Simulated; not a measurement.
**KBH₄ — core-level photoemission**

Cell: a Materials Project structure (computed, not necessarily an observed phase), repeated to a supercell; a hole's nearest image is 6.6 Å away.

```cif
data_KBH4
_symmetry_space_group_name_H-M 'P2_1/m'
_symmetry_Int_Tables_number 11
_cell_length_a 4.6634
_cell_length_b 4.6777
_cell_length_c 6.5486
_cell_angle_alpha 90.000
_cell_angle_beta 90.067
_cell_angle_gamma 90.000
loop_
_atom_site_label
_atom_site_type_symbol
_atom_site_symmetry_multiplicity
_atom_site_Wyckoff_symbol
_atom_site_fract_x
_atom_site_fract_y
_atom_site_fract_z
K1 K 2 e 0.7502 0.7500 0.7501
B5 B 2 e 0.2505 0.2500 0.7500
H9 H 2 e 0.5348 0.7500 0.1421
H11 H 4 f 0.7496 0.9636 0.3581
H13 H 2 e 0.9640 0.7500 0.1422
```

One atom of each set is listed; the run and its k-mesh use a cell of 24 atoms with edges of 8.05, 8.03, 6.61 Å.

Method: Kohn–Sham DFT, PBE, plane waves and PAW, scalar-relativistic, 420 eV cutoff, Γ-centred 3×3×3 k-points, fixed occupations.

Each value is a total-energy difference between the cell with one core hole and the ground state (ΔSCF), counted from the top of the valence band. The cell with the hole is spin-polarised, as the shell with the hole is left with one unpaired spin. The periodic images are corrected with the calculated ε∞ = 2.35, 2.35, 2.32.

Question: What binding energies does the calculation give for K 2p, B 1s?

Answer: 

```json
{"line": "K 2p", "atom": "1", "first shell": "12 H at 2.75–2.78 Å", "E_B (eV)": "290.6", "j = l + ½ / j = l − ½ (eV)": "289.7 / 292.5"}
{"line": "B 1s", "atom": "5", "first shell": "4 H at 1.22 Å", "E_B (eV)": "184.6", "j = l + ½ / j = l − ½ (eV)": "–"}
```

For p, d and f shells E_B is the weighted mean of the two lines, whose splitting comes from the free atom's Dirac orbitals.

The program doubts some values: the hole's higher moments are large; the cell is too small to check the potential alignment. Absolute PBE values can be off by an eV or more. Multiplets, satellites and widths aren't calculated.

The run took 1.9 min of wall time (1.9 min of CPU time) and 0.69 GiB at its peak, on 1 thread of Arm Neoverse V1 (aarch64; 8 cores open to the job, memory cap 2.5 GiB, no GPU), a shared host with a load of 0.3 a core.
